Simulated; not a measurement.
**MgSi: band structure with LDA**

The system is MgSi.

```
Si Mg
1.0
     4.44475    0.00000    0.00000
     0.00000    3.61767    0.00000
    -1.83150    0.00000    4.79113
Si Mg
2 2
Direct
  0.87654 0.75000 0.84686
  0.12346 0.25000 0.15314
  0.34058 0.25000 0.71652
  0.65942 0.75000 0.28348
```

The cell comes from a database or a generator and needn't be the stable form of this composition.

```yaml
Program: an electronic-structure code
Task: band structure
Functional: LDA
Potentials_or_basis: all-electron LAPW, scalar-relativistic
Cutoff: 187 eV (chosen from the basis error)
Basis_error_allowed: 0.002 eV/atom
k_mesh: 7 × 7 × 6
Occupations: fermi-dirac, width 0.05 eV
Spin: no spin polarisation
```

```yaml
Pressure: -2.8 GPa
Largest_force: 0.103 eV/Å
Band_gap_along_the_path: none (metal or under the smearing width)
```

Forces in eV/Å, atoms in the order of the input:
```
Si   0.048  0.000  0.091
Si  -0.048  0.000 -0.091
Mg  -0.071  0.000  0.036
Mg   0.071  0.000 -0.036
```

Stress tensor (GPa, compression positive):
```
-2.28  0.00 -0.62
 0.00 -3.15  0.00
-0.62  0.00 -3.09
```

Levels at the corners of the path, in eV from the Fermi level:
| point | band 18 | band 19 | band 20 | band 21 | band 22 | band 23 | band 24 | band 25 | band 26 | band 27 |
| --- | --- | --- | --- | --- | --- | --- | --- | --- | --- | --- |
| Γ | -5.10 | -3.91 | -2.65 | -1.38 | -1.12 | 0.65 | 1.42 | 1.66 | 4.65 | 6.27 |
| Y | -7.52 | -3.29 | -1.58 | -1.11 | -0.15 | 1.55 | 2.78 | 2.95 | 3.19 | 4.43 |
| H | -6.72 | -5.86 | -2.22 | -0.93 | -0.05 | 2.10 | 3.37 | 3.75 | 3.86 | 4.77 |
| C | -6.18 | -5.77 | -3.99 | -0.94 | 1.07 | 2.22 | 2.98 | 4.01 | 4.49 | 5.01 |
| E | -7.75 | -3.51 | -3.51 | -3.07 | -3.07 | -0.68 | -0.68 | 5.02 | 5.02 | 5.65 |
| M1 | -7.75 | -3.82 | -3.82 | -3.22 | -3.22 | 0.93 | 0.93 | 3.32 | 3.32 | 6.62 |
| A | -7.81 | -4.20 | -4.20 | -2.17 | -2.17 | 0.46 | 0.46 | 3.14 | 3.14 | 4.50 |
| X | -7.12 | -4.50 | -2.96 | -0.95 | -0.46 | 1.37 | 2.54 | 3.13 | 5.04 | 5.79 |

It took 33 s on 2 threads of Intel(R) Xeon(R) Processor @ 2.50GHz (Skylake/Cascade Lake), with other jobs on the host, peak memory 0.43 GiB.
